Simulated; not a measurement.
Cell and atoms are relaxed with the symmetry kept. Start:

```
Ca Si
1.0
     1.92246    1.10993    5.28007
    -1.92246    1.10993    5.28007
     0.00000   -2.21987    5.28007
Ca Si
1 2
Direct
  0.00000 0.00000 0.00000
  0.80264 0.80264 0.80264
  0.19736 0.19736 0.19736
```

Level of theory: DFT PBEsol, scalar-relativistic, plane waves, PAW.

Settings: cutoff 420 eV, Γ-centred mesh 12×12×12 on the computed 3-atom cell, Gaussian smearing of 0.10 eV; no spin polarisation.

Problem. What does it relax to?

Solution. The volume goes down by 0.65 Å³/atom to 21.88 Å³/atom, and the energy falls by 3.9 meV/atom. Final structure:
```
Ca Si
1.0
     1.90485    1.09976    5.22196
    -1.90485    1.09976    5.22196
     0.00000   -2.19953    5.22196
Ca Si
1 2
Direct
  0.00000 0.00000 0.00000
  0.80230 0.80230 0.80230
  0.19770 0.19770 0.19770
```

Cost: 1 run of about 0.65 core-minutes, on Arm Neoverse V2 (shared hosts).